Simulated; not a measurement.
Input and command of a calculation (plane waves; scalar-relativistic PAW potentials unless the input names others):

```yaml
crystal:
  lattice:
    - [4.1704092749, 0.0, 0.0]
    - [-2.0852046374, 3.6116803763, 0.0]
    - [0.0, 0.0, 6.844002481]
  atoms:
    - { symbol: In, position: [0.6666666667, 0.3333333333, 0.500229665] }
    - { symbol: In, position: [0.3333333333, 0.6666666667, 0.000229665] }
    - { symbol: P, position: [0.6666666667, 0.3333333333, 0.874771335] }
    - { symbol: P, position: [0.3333333333, 0.6666666667, 0.374771335] }
basis:
  ecutwfc: 500
kpoints:
  mp_grid: { grid: [6, 6, 4] }
hamiltonian:
  xc: r2scan
scf:
  occupations: { method: gaussian, width: 0.02 }
  convergence: { dr2_threshold: 1.0e-16 }
  max_iter: 50
output:
  forces: true
  eigenvalues: true
  stress: true
```

```bash
dft run input.yaml --threads 1 --pin off --max-ram 3072MiB --backend cpu --events-out ev --progress --plain --runs-dir out
```

Abridged log:
```
Pseudopotentials: kind: paw
Pseudopotential: In, paw, valence charge 13, recommended cutoff 500 eV (meta_gga)
Pseudopotential: P, paw, valence charge 5, recommended cutoff 500 eV (meta_gga)
Functional definition: r2SCAN
Crystal: 4 atoms, lattice volume = 103.086 Å³
Basis set: ecut = 500 eV, 2623 PW (Γ), exchange–correlation on 128×128×200 points (64 copies of the dense FFT grid, shifted against one another)
Bands: 22, of which v1, the nominal top of the filled ones, is band 18 counted from 1 (17 counted from 0)
Symmetry: 12 space group operations
Space group: P63mc (ITA 186), of the structure as read, at distance tolerance 4.7e-5 Å
k-points: 21 of 144 (time reversal used)
Initial density: superposition of atomic densities (neutral atoms: chi_scale 0, normalization atom), corrected by the library's trained network
Initial wavefunctions: pseudopotential atomic-orbital guess
Functional: x = r2scan, c = r2scan; τ floored in thin density (d = 2e-4 eV/Å³)
SCF iter   1: F=—  HF=-12743.435523 eV  |F-HF|=—  |Δ(HF+E_count)|=         —  Δρ=6.78e-3  dr2=3.50e-2  dr2_τ=2.08e-2  ethr=1.77e-3  ⟨swp⟩=7.3  Hψ=2603  notcnv=0
SCF iter   2: F=—  HF=-12743.448540 eV  |F-HF|=—  |Δ(HF+E_count)|=   1.30e-2  Δρ=2.51e-3  dr2=3.94e-3  dr2_τ=2.01e-4  ethr=9.72e-5  ⟨swp⟩=3.1  Hψ=1175  notcnv=0
SCF iter   3: F=—  HF=-12743.448839 eV  |F-HF|=—  |Δ(HF+E_count)|=   2.99e-4  Δρ=9.01e-4  dr2=6.36e-4  dr2_τ=1.42e-5  ethr=1.09e-5  ⟨swp⟩=2.6  Hψ=811  notcnv=0
SCF iter   4: F=—  HF=-12743.448993 eV  |F-HF|=—  |Δ(HF+E_count)|=   1.54e-4  Δρ=1.10e-4  dr2=1.80e-5  dr2_τ=5.03e-7  ethr=1.77e-6  ⟨swp⟩=2.4  Hψ=740  notcnv=0
SCF iter   5: F=—  HF=-12743.448999 eV  |F-HF|=—  |Δ(HF+E_count)|=   5.48e-6  Δρ=2.63e-5  dr2=6.11e-7  dr2_τ=1.72e-8  ethr=5.00e-8  ⟨swp⟩=2.0  Hψ=839  notcnv=0
SCF iter   6: F=—  HF=-12743.448995 eV  |F-HF|=—  |Δ(HF+E_count)|=   3.76e-6  Δρ=4.86e-6  dr2=3.60e-8  dr2_τ=2.40e-9  ethr=1.70e-9  ⟨swp⟩=2.0  Hψ=840  notcnv=0
SCF iter   7: F=—  HF=-12743.448995 eV  |F-HF|=—  |Δ(HF+E_count)|=   1.05e-8  Δρ=9.58e-7  dr2=1.27e-9  dr2_τ=5.20e-11  ethr=1.00e-10  ⟨swp⟩=2.7  Hψ=826  notcnv=0
SCF iter   8: F=—  HF=-12743.448995 eV  |F-HF|=—  |Δ(HF+E_count)|=  9.19e-10  Δρ=2.51e-7  dr2=5.66e-11  dr2_τ=1.37e-11  ethr=3.52e-12  ⟨swp⟩=2.7  Hψ=855  notcnv=0
SCF iter   9: F=—  HF=-12743.448995 eV  |F-HF|=—  |Δ(HF+E_count)|=  1.09e-11  Δρ=6.44e-8  dr2=4.24e-12  dr2_τ=5.18e-13  ethr=1.57e-13 (applied; sched 1.00e-12)  ⟨swp⟩=2.0  Hψ=848  notcnv=0
SCF iter  10: F=—  HF=-12743.448995 eV  |F-HF|=—  |Δ(HF+E_count)|=  1.09e-11  Δρ=1.24e-8  dr2=1.65e-13  dr2_τ=6.54e-15  ethr=1.18e-14 (applied; sched 1.00e-12)  ⟨swp⟩=2.0  Hψ=883  notcnv=0
SCF iter  11: F=—  HF=-12743.448995 eV  |F-HF|=—  |Δ(HF+E_count)|=  1.09e-11  Δρ=2.61e-9  dr2=8.19e-15  dr2_τ=7.82e-16  ethr=4.59e-16 (applied; sched 1.00e-12)  ⟨swp⟩=3.0  Hψ=1072  notcnv=0
SCF iter  12: F=—  HF=-12743.448995 eV  |F-HF|=—  |Δ(HF+E_count)|=  7.28e-12  Δρ=7.34e-10  dr2=4.36e-16  dr2_τ=9.03e-18  ethr=2.28e-17 (applied; sched 1.00e-12)  ⟨swp⟩=2.0  Hψ=856  notcnv=0
SCF iter  13: F=-12743.448995 eV  HF=-12743.448995 eV  |F-HF|=1.64e-11  |Δ(HF+E_count)|=  9.09e-12  Δρ=1.44e-10  dr2=2.25e-17  dr2_τ=7.41e-19  ethr=1.00e-12  ⟨swp⟩=3.0  Hψ=973  notcnv=0
SCF 1 converged in 13 iterations: F = -12743.448995 eV  dr2 = 2.25e-17
SCF converged after 13 iterations
Free energy (F): -12743.448995 eV
Harris-Foulkes:  -12743.448995 eV  (|F-HF|=1.64e-11)
Internal energy: -12743.448995 eV  (E = F + TS)
E sigma→0 (E₀):  -12743.448995 eV
Fermi energy:    7.115181 eV
--- Forces (eV/Å), atoms counted from 1 ---
  atom   1  In     0.00000000     0.00000000    -0.00042137
  atom   2  In     0.00000000     0.00000000    -0.00042137
  atom   3  P      0.00000000     0.00000000     0.00042279
  atom   4  P      0.00000000     0.00000000     0.00042279
--- Stress (GPa, compression-positive) ---
       -0.025936       0.000000       0.000000
        0.000000      -0.025936       0.000000
        0.000000       0.000000      -0.029773
  P = ⅓ Tr σ = -0.0272 GPa (-0.272 kbar)
```

One setting here is needlessly strict: a threshold far tighter than needed (scf.convergence.dr2_threshold: not typed → 1e-16). It leaves the result as it was and can only cost iterations: the run converged in 13 SCF iterations with an energy at zero smearing within 0.01 meV/atom of the reference's, pressure -0.03 GPa, largest force 0.000 eV/Å, gap on the mesh 1.10 eV. A reference run on usual settings, whose relaxation ended at this geometry, converged, and the end of its own relaxation has pressure -0.03 GPa, largest force 0.000 eV/Å, gap on the mesh 1.10 eV.

The run took 7.7 s on 1 thread of Intel(R) Xeon(R) 6975P-C (Granite Rapids), on a shared host, peak memory 0.58 GiB.